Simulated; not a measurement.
Clean, relaxed (110) surface of Si2W, space group I4/mmm (No. 139) (top face towards +c; atoms held fixed, by place in the list: 1, 2, 3, 4, 5, 6):

```
CELL_PARAMETERS angstrom
4.52902 0.00000 0.00000
-2.26451 3.90787 0.00000
0.00000 0.00000 23.79353
ATOMIC_POSITIONS crystal
Si 0.16550 0.33100 0.35724
Si 0.83450 0.66900 0.35724
W 0.50000 0.00000 0.35724
Si 0.66550 0.33100 0.45241
Si 0.33450 0.66900 0.45241
W 0.00000 0.00000 0.45241
Si 0.16601 0.33203 0.54825
Si 0.83399 0.66797 0.54825
W 0.50000 0.00000 0.54623
Si 0.66143 0.32287 0.64448
Si 0.33857 0.67713 0.64448
W 0.00000 0.00000 0.63744
```

All numbers below come from DFT PBEsol, scalar-relativistic, plane waves, PAW. Settings: cutoff 420 eV, Γ-centred mesh 7×7×1 on the computed 12-atom cell, Gaussian smearing of 0.10 eV; no spin polarisation. The cell repeats along c with a dipole correction in the vacuum.

With the adsorbate the run is spin-polarised, so any moments that the slab's own atoms take up count into E_ads.

Co (atom) is put at the top (Si) at (0.66, 0.32) site, one adsorbate per 17.7 Å², and relaxed. The adsorption energy is E(slab + adsorbate) − E(slab) − E(free adsorbate, spin-polarised where open-shell). Heights count from the highest slab atom after relaxation. Bonded neighbours lie within 1.25 times the sum of covalent radii (1.35 for H) and, on that scale, within 12 % of the closest. With the adsorbate the cell is lengthened along c to keep the vacuum.

Q: How strongly does it bind, and where does its anchoring atom end?

A: -4.45 eV; at (0.50, 0.00), 4 bonded neighbours (Si and W).

Q: How high does its anchoring atom sit over the highest slab atom, and what is the shortest contact with the surface?

A: 1.67 Å; Co–Si 2.15 Å.

Q: The clean face has a work function of 4.43 eV. How does the adsorbate change it?

A: By -0.84 eV.

Q: What spin moment does the cell carry?

A: 1.34 μB.

Each end is the local minimum or symmetric point that its start leads to. The slab is only 6.8 Å thick, so the energies aren't converged with thickness.

Wall-clock times, where recorded: PBEsol cell relaxation (3 atoms), 1.7 min; PBEsol single point, 3.4 min; PBEsol relaxation (2 runs, 12 to 13 atoms), 2.4 to 33 min each. They ran on one thread of various Arm Neoverse and Intel Xeon processors (where recorded). Launch command of the longest: `dft run input.yaml --threads 1 --pin off --max-ram 2560MiB --backend cpu --events-out ev --progress --plain --runs-dir out`. The times give a sense of scale, and aren't a controlled comparison. Some hosts were shared with other jobs. The program was a development build.
